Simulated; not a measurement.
## YSb under compression and expansion

```xyz
2
Lattice="0.0000 3.0950 3.0950 3.0950 0.0000 3.0950 3.0950 3.0950 0.0000" Properties=species:S:1:pos:R:3 pbc="T T T"
Y     3.0950    3.0950    3.0950
Sb    0.0000    0.0000    0.0000
```

The cell is COD entry 1537612, as deposited and not checked against the literature; nothing was relaxed. It differs from other determinations.

Spin–orbit coupling is left out, though it moves levels of the heavy atoms by tenths of an eV or more.

Levels of theory: DFT, PBE, all-electron LAPW, scalar-relativistic; DFT, PBE, PAW with the program's default frozen-core files, scalar-relativistic.

For LAPW: a Γ-centred 11×11×11 k mesh, Fermi–Dirac smearing of 0.03 eV, basis error target 1 meV/atom, no spin polarisation. PAW takes a cutoff of 420 eV at this cell. The runs share mesh, smearing and spin set-up. Plane-wave (PAW) pressures include the program's estimate of the Pulay term.

The cell above is scaled evenly, with fractional coordinates and shape held.

```json
{"V/V(cell)": "0.9500", "V (Å³/atom)": "28.165", "P, LAPW (GPa)": "3.91", "P, PAW (GPa)": "3.91", "free energy over the lowest listed, PAW (meV/atom)": "19.3"}
{"V/V(cell)": "0.9750", "V (Å³/atom)": "28.906", "P, LAPW (GPa)": "2.05", "P, PAW (GPa)": "2.04", "free energy over the lowest listed, PAW (meV/atom)": "5.6"}
{"V/V(cell)": "1.0000", "V (Å³/atom)": "29.647", "P, LAPW (GPa)": "0.41", "P, PAW (GPa)": "0.40", "free energy over the lowest listed, PAW (meV/atom)": "0.0"}
{"V/V(cell)": "1.0250", "V (Å³/atom)": "30.388", "P, LAPW (GPa)": "-1.03", "P, PAW (GPa)": "-1.04", "free energy over the lowest listed, PAW (meV/atom)": "1.5"}
{"V/V(cell)": "1.0500", "V (Å³/atom)": "31.129", "P, LAPW (GPa)": "?", "P, PAW (GPa)": "?", "free energy over the lowest listed, PAW (meV/atom)": "?"}
```

(1) Fill in the row V/V(cell) = 1.0500.

(2) What do Birch–Murnaghan fits to the pressures give?

Answers

(1) P, LAPW (GPa) = -2.30, P, PAW (GPa) = -2.31, free energy over the lowest listed, PAW (meV/atom) = 9.3.

(2) LAPW: V0 = 29.85 Å³/atom, B0 = 60 GPa, B0′ = 4.1; PAW: V0 = 29.85 Å³/atom, B0 = 60 GPa, B0′ = 4.1.

Cost: 10 timed runs behind this (inputs of 2 atoms) took 3.7 to 24 s of wall time each (median 10 s), on one thread of Arm Neoverse V2. Launch command: `dft run input.yaml --threads 1 --pin off --max-ram 2048MiB --backend cpu --events-out ev --progress --plain --runs-dir out`. The hosts were shared with other jobs. The program was a development build.
